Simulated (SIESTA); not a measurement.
InRh under changes of volume

One of the cells (16.323 Å³/atom); the others are scaled copies at fixed shape and fractional positions:

```
CELL_PARAMETERS angstrom
3.19600 0.00000 0.00000
0.00000 3.19600 0.00000
0.00000 0.00000 3.19600
ATOMIC_POSITIONS crystal
In 0.50000 0.50000 0.50000
Rh 0.00000 0.00000 0.00000
```

| Item | Value |
| --- | --- |
| Program | SIESTA 5.4.2 |
| Functional | PBEsol |
| Potentials or basis | PseudoDojo 0.4 standard (PBEsol files) |
| Basis | DZP (energy shift 0.003 Ry; two zetas on semicore shells) |
| Grid cutoff | 800 Ry |
| Energy shift | 0.003 Ry |
| k mesh | 8 × 8 × 8 |
| Occupations | fermi-dirac, width 0.05 eV |
| Spin | no spin polarisation |

```tsv
volume (Å³/atom)	energy over the lowest point (meV/atom)	pressure (GPa)
15.343	?	?
15.670	17.79	8.6
15.996	4.72	4.3
16.323	0.00	0.5
16.649	2.56	-2.9
16.976	11.76	-6.0
17.302	26.74	-8.6
```

**Question.** What does the run at 15.343 Å³/atom give?

**Answer.** Energy over the lowest point 39.96 meV/atom; pressure 13.5 GPa.

Worked out: A Birch-Murnaghan fit of order 3 (a polynomial in V^(-2/3)) to the other rows has its minimum at 16.36 Å³/atom with B0 = V·E''(V) = 179 GPa and B' = 4.9. It gives 40.22 meV/atom at 15.343 Å³/atom, against the run's 39.96, and -dE/dV = 13.5 GPa, against 13.5.

Energies are extrapolated to zero smearing.

Caveats: the basis of atomic orbitals isn't converged, which shifts pressures, moduli and gaps.

Run times: 7 timed runs behind this (PBEsol single point; inputs of 2 atoms) took 2.1 to 2.9 min of wall time each (median 2.6 min), on one thread of Arm Neoverse V1. Launch command of the longest: `siesta InRh.fdf > InRh.out 2>&1`. The hosts were shared with other jobs.
